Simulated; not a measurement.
Input and command of a calculation (plane waves; scalar-relativistic PAW potentials unless the input names others):

```yaml
crystal:
  lattice:
    - [-4.0444006758, 0.0, 0.0]
    - [0.0, -0.0009606711, -6.6517952448]
    - [0.0, -7.0029152452, -0.001011859]
  atoms:
    - { symbol: Al, position: [0.5, 0.9994703305, 0.166991759] }
    - { symbol: Al, position: [0.0, 1.0000358315, 0.6665255852] }
    - { symbol: Al, position: [0.0, 0.4987606024, 0.3328900543] }
    - { symbol: Ga, position: [0.5, 0.4985753566, 0.8335480912] }
    - { symbol: As, position: [0.5, 0.6252303071, 0.1677142029] }
    - { symbol: As, position: [0.0, 0.6256496529, 0.665633955] }
    - { symbol: As, position: [0.0, 0.1249249641, 0.3331651182] }
    - { symbol: As, position: [0.5, 0.1233529548, 0.8335312342] }
basis:
  ecutwfc: "400 K"
kpoints:
  mp_grid: { grid: [10, 6, 6] }
hamiltonian:
  xc: pbe
scf:
  occupations: { method: gaussian, width: 0.01 }
  max_iter: 50
output:
  forces: true
  eigenvalues: true
  stress: true
```

```bash
dft run input.yaml --threads 1 --pin off --max-ram 2560MiB --backend cpu --events-out ev --progress --plain --runs-dir out
```

Question: Will this input run?

Answer: The program refuses it, because of a cutoff in the wrong unit (basis.ecutwfc: 420 → "400 K"). With the sound run's settings it is accepted.

Abridged log:
```
Error: inconsistent input (basis.ecutwfc, kpoints): the smallest per-k basis holds n_pw = 0 plane waves (k-point 1, counted from 0 among those solved) but the deck needs at least 42 band(s) per channel, and no run solves more bands than the smallest per-k basis has plane waves; raise basis.ecutwfc until the smallest per-k basis, which caps the automatic band count, holds at least 42 plane waves
```